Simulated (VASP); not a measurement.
InTe:

```xyz
8
Lattice="-4.3088 4.3088 3.6005 4.3088 -4.3088 3.6005 4.3088 4.3088 -3.6005" Properties=species:S:1:pos:R:3 pbc="T T T"
In    0.0000    0.0000    5.4008
In    0.0000    0.0000    1.8003
In    4.3088    0.0000    1.8003
In    0.0000    4.3088    1.8003
Te    1.5441    5.8529    0.0000
Te    2.7647    1.5441    0.0000
Te    1.5441    2.7647    3.6005
Te    2.7647   -1.5441    3.6005
```

The cell is a database's computed one.

| Item | Value |
| --- | --- |
| Program | VASP 6.6.1 |
| Task | relaxation of cell and atoms |
| Functional | PBE |
| Potentials or basis | VASP PAW PBE potentials, release 64 (In_d, Te) |
| Cutoff | 600 eV |
| k mesh | 6 × 6 × 6 |
| Occupations | fermi-dirac, width 0.05 eV |
| Spin | no spin polarisation |

At the start: pressure 0.8 GPa; volume 33.42 Å³/atom.

Task: How do energy, volume and symmetry change on relaxing?

Result: Over 10 steps the energy falls by 2.5 meV/atom and the volume is 33.63 Å³/atom (+0.6 %); space group I4/mcm (No. 140, to 0.05 Å).

The path:
```tsv
step	energy change (eV)	largest force (eV/Å)	pressure (GPa)	volume (Å³)
1	0.0000	0.2608	0.80	267.39
2	-0.0144	0.0108	-0.33	273.89
3	-0.0160	0.0724	0.00	272.20
4	-0.0160	0.0594	-0.11	272.57
5	-0.0160	0.0635	-0.10	272.45
6	-0.0160	0.0672	-0.09	272.34
7	-0.0171	0.0563	-0.09	271.85
8	-0.0193	0.0236	-0.05	270.38
9	-0.0189	0.0402	0.01	267.46
10	-0.0200	0.0048	-0.01	269.07
```

Final structure:
```
CELL_PARAMETERS angstrom
-4.31631 4.31631 3.61063
4.31631 -4.31631 3.61063
4.31631 4.31631 -3.61063
ATOMIC_POSITIONS crystal
In 0.75000 0.75000 0.00000
In 0.25000 0.25000 0.00000
In 0.25000 0.75000 0.50000
In 0.75000 0.25000 0.50000
Te 0.68185 0.18185 0.86371
Te 0.18185 0.31815 0.50000
Te 0.81815 0.68185 0.50000
Te 0.31815 0.81815 0.13629
```

The PBE cell relaxation behind this (8 atoms in its input) took 37 min of wall time on 4 MPI ranks of Intel Xeon Platinum 8375C (Ice Lake). Launch command: `mpirun -np 4 vasp_std > vasp.out`. The host was shared with other jobs, which can slow a run.
